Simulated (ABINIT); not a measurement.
# TaSe2 (P-3m1) in ABINIT: a series of runs, part 2 of 2

ABINIT 10.8.3 (patched build). The steps go on from the part before.

## 3. Band structure, LDA

Input file run.abi:

```
ndtset 2

pp_dirpath "./"
pseudos "Ta.GGA_PBE-JTH.xml, Se.GGA_PBE-JTH.xml"

acell 6.6326508515 6.6326508516 12.4714343589
rprim
     1.0000000000     0.0000000000     0.0000000000
    -0.5000000000     0.8660254038     0.0000000000
     0.0000000000     0.0000000000     1.0000000000
ntypat 2
znucl 73 34
natom 3
typat 1 2 2
xred
     0.0000000000     0.0000000000     0.0000000000
     0.3333333333     0.6666666667     0.2466072700
     0.6666666667     0.3333333333     0.7533927300

ecut 625.861884 eV
pawecutdg 45.0

ixc 7

occopt 3
tsmear 0.00183747

nstep 100

iomode 3
prtwf 0
prteig 0
prtebands 0
enunit 1
prtden1 1

kptopt1 1
ngkpt1 9 9 4
nshiftk1 1
shiftk1 0.0 0.0 0.0
nband1 17
tolvrs1 1.0e-9

iscf2 -2
getden2 1
nband2 23
nbdbuf2 4
tolwfr2 1.0e-11
kptopt2 -7
ndivsm2 6
prteig2 1
prtvol2 -3
kptbounds2
     0.0000000000     0.0000000000     0.0000000000
     0.5000000000     0.0000000000     0.0000000000
     0.3333333333     0.3333333333     0.0000000000
     0.0000000000     0.0000000000     0.0000000000
     0.0000000000     0.0000000000     0.5000000000
     0.5000000000     0.0000000000     0.5000000000
     0.3333333333     0.3333333333     0.5000000000
     0.0000000000     0.0000000000     0.5000000000
```

Potentials or basis: JTH PAW PBE v2.0.

Run with:

```sh
abinit run.abi > log 2>&1
```

run.abo:

```text
.Version 10.8.3 of ABINIT
 DATASET    1 : space group P-3 m 1 (#164); Bravais hP (primitive hexag.)
================================================================================
 Values of the parameters that define the memory need for DATASET  1.
     intxc =       0    ionmov =       0      iscf =      17    lmnmax =      18
     lnmax =       6     mgfft =      54  mpssoang =       3    mqgrid =    3767
     natom =       3  nloc_mem =       2    nspden =       1   nspinor =       1
    nsppol =       1      nsym =      12    n1xccc =       1    ntypat =       2
    occopt =       3   xclevel =       1
       mpw =        2535          nfft =       48600          nkpt =          43
 PAW method is used; the additional fine FFT grid is defined by:
   mgfftf=        80    nfftf =    162000
================================================================================
================================================================================

 DATASET    2 : space group P-3 m 1 (#164); Bravais hP (primitive hexag.)
================================================================================
 Values of the parameters that define the memory need for DATASET  2.
     intxc =       0    ionmov =       0      iscf =      -2    lmnmax =      18
     lnmax =       6     mgfft =      54  mpssoang =       3    mqgrid =    3767
     natom =       3  nloc_mem =       2    nspden =       1   nspinor =       1
    nsppol =       1      nsym =      12    n1xccc =       1    ntypat =       2
    occopt =       3   xclevel =       1
       mpw =        2537          nfft =       48600          nkpt =          79
 PAW method is used; the additional fine FFT grid is defined by:
   mgfftf=        80    nfftf =    162000
================================================================================
================================================================================

--------------------------------------------------------------------------------
------------- Echo of variables that govern the present computation ------------
--------------------------------------------------------------------------------
 -outvars: echo values of preprocessed input variables --------
            acell      6.6326508515E+00  6.6326508516E+00  1.2471434359E+01 Bohr
              amu      1.80947900E+02  7.89600000E+01
             ecut      2.30000000E+01 Hartree
           enunit           1
           getden1          0
           getden2          1
             iscf1         17
             iscf2         -2
              ixc           7
           jdtset        1    2
           kptopt1          1
           kptopt2         -7
         kptrlatt        9    0    0      0    9    0      0    0    4
          kptrlen1     4.98857374E+01
          kptrlen2     3.00000000E+01
            natom           3
            nband1         17
            nband2         23
           nbdbuf1          0
           nbdbuf2          4
           ndtset           2
           ndivsm1          0
           ndivsm2          6
            ngfft          30      30      54
          ngfftdg          45      45      80
             nkpt1         43
             nkpt2         79
            nstep         100
             nsym          12
           ntypat           2
           occopt           3
        pawecutdg      4.50000000E+01 Hartree
        prtebands           0
[... 911 lines left out ...]
  3.0394E-02  3.0394E-02  5.1231E-02  1.7683E-01  1.7683E-01  2.2365E-01
  2.4256E-01  3.1822E-01  3.6794E-01  3.6794E-01  4.0569E-01

--- !ResultsGS
iteration_state: {dtset: 2, }
comment   : Summary of ground state results
lattice_vectors:
- [  6.6326509,   0.0000000,   0.0000000, ]
- [ -3.3163254,   5.7440441,   0.0000000, ]
- [  0.0000000,   0.0000000,  12.4714344, ]
lattice_lengths: [   6.63265,    6.63265,   12.47143, ]
lattice_angles: [ 90.000,  90.000, 120.000, ] # degrees, (23, 13, 12)
lattice_volume:   4.7513969E+02
convergence: {deltae:  0.000E+00, res2:  0.000E+00, residm:  9.996E-12, diffor:  0.000E+00, }
etotal    :  -7.86517562E+01
entropy   :   0.00000000E+00
fermie    :   2.56470042E-02
cartesian_stress_tensor: null
pressure_GPa: null
xred      :
- [  0.0000E+00,   0.0000E+00,   0.0000E+00, Ta]
- [  3.3333E-01,   6.6667E-01,   2.4661E-01, Se]
- [  6.6667E-01,   3.3333E-01,   7.5339E-01, Se]
cartesian_forces: null
force_length_stats: {min: null, max: null, mean: null, }
...

 Integrated electronic density in atomic spheres:
 ------------------------------------------------
 Atom  Sphere_radius  Integrated_density
    1        2.41973         10.51264431
    2        2.21132          4.00181429
    3        2.21132          4.00181429

================================================================================

 ----iterations are completed or convergence reached----

 Mean square residual over all n,k,spin=   56.940E-13; max=  99.962E-13
 reduced coordinates (array xred) for    3 atoms
       0.000000000000      0.000000000000      0.000000000000
       0.333333333333      0.666666666667      0.246607270000
       0.666666666667      0.333333333333      0.753392730000

 cartesian coordinates (angstrom) at end:
    1      0.00000000000000     0.00000000000000     0.00000000000000
    2     -0.00000000001764     2.02641150068311     1.62750905439015
    3      1.75492383804571     1.01320575034156     4.97208979113516
 length scales=  6.632650851500  6.632650851600 12.471434358900 bohr
              =  3.509847676109  3.509847676162  6.599598845525 angstroms
 Eigenvalues (   eV  ) for nkpt=  79  k points:
 kpt#   1, nband= 23, wtk=  1.00000, kpt=  0.0000  0.0000  0.0000 (reduced coord)
 -68.15252  -34.56343  -34.56343  -34.52123  -13.95003  -12.59959   -5.63451   -2.50068
  -2.50068   -0.55942    0.61591    0.61591    0.62606    0.83764    0.83764    4.58107
   4.58107    4.73433    5.88132    9.91099    9.91099   11.00357   11.90241
 kpt#   2, nband= 23, wtk=  1.00000, kpt=  0.0385  0.0000  0.0000 (reduced coord)
 -68.15243  -34.56600  -34.56403  -34.52074  -13.93106  -12.59555   -5.60869   -2.56015
  -2.49064   -0.52715    0.24884    0.39162    0.66381    1.03041    1.05968    4.46657
   4.57277    4.86243    6.06062    9.80647    9.98524   11.03839   11.92351
 kpt#   3, nband= 23, wtk=  1.00000, kpt=  0.0769  0.0000  0.0000 (reduced coord)
 -68.15216  -34.57354  -34.56579  -34.51928  -13.87475  -12.58362   -5.53189   -2.71619
  -2.46221   -0.47308   -0.27512    0.09467    0.64846    1.21637    1.34866    4.24573
   4.55450    5.20863    6.47283    9.58332   10.20134   10.97606   11.90597
 kpt#   4, nband= 23, wtk=  1.00000, kpt=  0.1154  0.0000  0.0000 (reduced coord)
 -68.15173  -34.58554  -34.56857  -34.51690  -13.78283  -12.56428   -5.40628   -2.92420
  -2.42038   -0.92453   -0.38721   -0.18647    0.60503    1.35597    1.61392    4.06709
   4.54296    5.68276    6.96167    9.37102   10.54067   10.58492   11.79449
 kpt#   5, nband= 23, wtk=  1.00000, kpt=  0.1538  0.0000  0.0000 (reduced coord)
[... 285 lines left out ...]
  -2.41569   -1.71226   -0.89096   -0.36791    1.02145    1.47440    2.12376    4.02546
   4.60980    7.07007    7.16151    8.97428    9.13735   10.73574   11.08250
 kpt#  77, nband= 23, wtk=  1.00000, kpt=  0.0444  0.0444  0.5000 (reduced coord)
 -68.15215  -34.57350  -34.56583  -34.51927  -13.71092  -12.84048   -4.68093   -3.07953
  -2.44655   -1.93515   -0.33331   -0.01868    1.01240    1.26284    1.82587    4.34496
   4.72640    6.60724    6.88741    8.84880    9.45314   10.32561   11.39210
 kpt#  78, nband= 23, wtk=  1.00000, kpt=  0.0222  0.0222  0.5000 (reduced coord)
 -68.15242  -34.56599  -34.56403  -34.52075  -13.76688  -12.85801   -4.75087   -2.78552
  -2.47251   -2.19920    0.19276    0.31233    0.95624    1.01145    1.53210    4.66153
   4.79162    6.24388    6.67711    8.71702    9.81544   10.08736   11.18670
 kpt#  79, nband= 23, wtk=  1.00000, kpt=  0.0000  0.0000  0.5000 (reduced coord)
 -68.15252  -34.56345  -34.56345  -34.52126  -13.78575  -12.86392   -4.77457   -2.49294
  -2.48222   -2.48222    0.52312    0.52312    0.82707    0.82707    1.39408    4.81176
   4.81176    6.08591    6.60029    8.65909   10.01203   10.01203   11.03925

== END DATASET(S) ==============================================================
================================================================================

 -outvars: echo values of variables after computation  --------
            acell      6.6326508515E+00  6.6326508516E+00  1.2471434359E+01 Bohr
           etotal1    -7.8651756224E+01
            fcart1    -0.0000000000E+00  5.0002312633E-28 -0.0000000000E+00
                      -1.6238727371E-28 -2.2188526231E-27 -3.4810570385E-03
                       1.6238727371E-28  1.7188294968E-27  3.4810570385E-03
            rprim      1.0000000000E+00  0.0000000000E+00  0.0000000000E+00
                      -5.0000000000E-01  8.6602540380E-01  0.0000000000E+00
                       0.0000000000E+00  0.0000000000E+00  1.0000000000E+00
           strten1     1.9103022733E-04  1.9103022630E-04  1.2069966667E-04
                       0.0000000000E+00  0.0000000000E+00  1.3594117767E-13
           xangst      0.0000000000E+00  0.0000000000E+00  0.0000000000E+00
                      -1.7639228422E-11  2.0264115007E+00  1.6275090544E+00
                       1.7549238380E+00  1.0132057503E+00  4.9720897911E+00
             xred      0.0000000000E+00  0.0000000000E+00  0.0000000000E+00
                       3.3333333333E-01  6.6666666667E-01  2.4660727000E-01
                       6.6666666667E-01  3.3333333333E-01  7.5339273000E-01
 Calculation completed.
```

Results:

```yaml
Free_energy: -2140.2233 eV
Pressure: -4.9 GPa
Largest_force: 0.179 eV/Å
Band_gap_on_the_k_mesh: none (metal or under the smearing width)
Valence_electrons_inside_the_program's_atomic_spheres: Ta 10.51; Se 4.00
```

Forces on the atoms (eV/Å):
```
Ta   0.000  0.000  0.000
Se   0.000  0.000 -0.179
Se   0.000  0.000  0.179
```

Stress tensor (GPa, compression positive):
```
-5.62  0.00  0.00
 0.00 -5.62  0.00
 0.00  0.00 -3.55
```

Levels at the corners of the path, in eV from the Fermi level:
| point | band 10 | band 11 | band 12 | band 13 | band 14 | band 15 |
| --- | --- | --- | --- | --- | --- | --- |
| Γ | -1.26 | -0.08 | -0.08 | -0.07 | 0.14 | 0.14 |
| M | -3.27 | -2.99 | -1.61 | -0.86 | 2.05 | 2.53 |
| K | -3.35 | -3.35 | -3.04 | 1.20 | 1.76 | 1.76 |
| Γ | -1.26 | -0.08 | -0.08 | -0.07 | 0.14 | 0.14 |
| A | -3.18 | -0.17 | -0.17 | 0.13 | 0.13 | 0.70 |
| L | -3.35 | -2.10 | -1.42 | -1.16 | 2.05 | 2.53 |
| H | -3.44 | -3.18 | -3.18 | 1.23 | 1.23 | 1.23 |
| A | -3.18 | -0.17 | -0.17 | 0.13 | 0.13 | 0.70 |

Caveat: the PAW data sets were made with another functional, which shifts forces and pressure a little; spin-orbit coupling is left out, which moves the levels of the heavy elements.

## 4. Band structure, PBEsol

run.abi: that of step 3 with these lines changed.

```diff
@@ -21,4 +21,5 @@
 pawecutdg 45.0
+pawxcdev 0
 
-ixc 7
+ixc -116133
```

Run with:

```sh
abinit run.abi > log 2>&1
```

Hardware: 1 thread of Arm Neoverse V1, shared host.

It converged, with:

```yaml
Free_energy: -2130.1734 eV
Pressure: -2.6 GPa
Largest_force: 0.033 eV/Å
Band_gap_on_the_k_mesh: none (metal or under the smearing width)
Valence_electrons_inside_the_program's_atomic_spheres: Ta 10.49; Se 4.00
```

Forces in eV/Å, atoms in the order of the input:
```
Ta   0.000  0.000  0.000
Se   0.000  0.000  0.033
Se   0.000  0.000 -0.033
```

Stress tensor (GPa, compression positive):
```
-3.45  0.00  0.00
 0.00 -3.45  0.00
 0.00  0.00 -0.95
```

Levels at the corners of the path, in eV from the Fermi level:
```
point  band 10  band 11  band 12  band 13  band 14  band 15
    Γ    -1.29    -0.10    -0.10    -0.06     0.15     0.15
    M    -3.29    -3.03    -1.64    -0.87     2.10     2.58
    K    -3.39    -3.39    -3.09     1.23     1.78     1.78
    Γ    -1.29    -0.10    -0.10    -0.06     0.15     0.15
    A    -3.19    -0.20    -0.20     0.14     0.14     0.70
    L    -3.37    -2.15    -1.45    -1.17     2.10     2.58
    H    -3.47    -3.21    -3.21     1.25     1.25     1.25
    A    -3.19    -0.20    -0.20     0.14     0.14     0.70
```

Caveat: the PAW data sets were made with another functional, which shifts forces and pressure a little; spin-orbit coupling is left out, which moves the levels of the heavy elements; this functional lacks dispersion, which binds the layers, so the pressure and a relaxed spacing across them are unreliable.

## 5. The runs side by side

```tsv
level	gap on the mesh (eV)	pressure (GPa)	largest force (eV/Å)
PBE	none	1.1	0.30
LDA	none	-4.9	0.18
PBEsol	none	-2.6	0.03
```

Alike in all rows: task band structure; potentials or basis JTH PAW PBE v2.0; no spin polarisation; cell as given; k mesh 9 × 9 × 4; cutoff (eV) 626; smearing fermi-dirac 0.05 eV.

Every run on the cell as given and a fine mesh finds a metal. The pressure there spans -4.9 GPa (LDA) to 1.1 GPa (PBE); a positive pressure means that this level wants a larger cell, a negative one a smaller.

Caveats: spin-orbit coupling is left out, which moves the levels of the heavy elements; this functional lacks dispersion, which binds the layers, so the pressure and a relaxed spacing across them are unreliable (some runs); the PAW data sets were made with another functional, which shifts forces and pressure a little (some runs).

Total energies depend on the potentials used, so only differences within one code and one set of settings carry meaning.
